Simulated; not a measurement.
# AlIr

```yaml
crystal:
  lattice:
    - [2.99455, 0.00000, 0.00000]
    - [0.00000, 2.99455, 0.00000]
    - [0.00000, 0.00000, 2.99455]
  atoms:
    - { symbol: Al, position: [0.00000, 0.00000, 0.00000] }
    - { symbol: Ir, position: [0.50000, 0.50000, 0.50000] }
```

Atoms are numbered in the order listed.

The cell is the one relaxed in the Materials Project (mp-1885), not relaxed further here; entries there can be hypothetical.

Spin–orbit coupling is left out, though it moves levels of the heavy atoms by tenths of an eV or more.

Methods: DFT, PBE, all-electron LAPW, scalar-relativistic; DFT, PBE, PAW with the program's default frozen-core files, scalar-relativistic.

For LAPW: a Γ-centred 14×14×14 k mesh, Fermi–Dirac smearing of 0.05 eV, basis error target 0.5 meV/atom, no spin polarisation. PAW takes a cutoff of 420 eV at this cell. The runs share mesh, smearing and spin set-up. Values come from LAPW unless marked.

```json
{
  "Pressure at this cell": "5.06 GPa",
  "Band gap": "none: bands cross the Fermi level, a metal",
  "Density of states at the Fermi level (0.2 eV bin)": "0.38 states/eV per cell",
  "Löwdin charges (with 0.17 e of the cell spilling out of the atomic basis, so their sizes and signs hang on that basis)": "Al1 -0.11, Ir2 0.29 e",
  "Bader charges (from the PAW run)": "Al1 +2.21, Ir2 -2.21 e",
  "Volume per atom": "90.6 bohr³"
}
```

Of two timed runs behind this (inputs of 2 atoms), the shorter took 13 s of wall time and the longer 24 s, on one thread of Intel Xeon Platinum 8581C (Emerald Rapids). Launch command: `dft run input.yaml --threads 1 --pin off --max-ram 2048MiB --backend cpu --events-out ev --progress --plain --runs-dir out`. The hosts were shared with other jobs. The program was a development build.
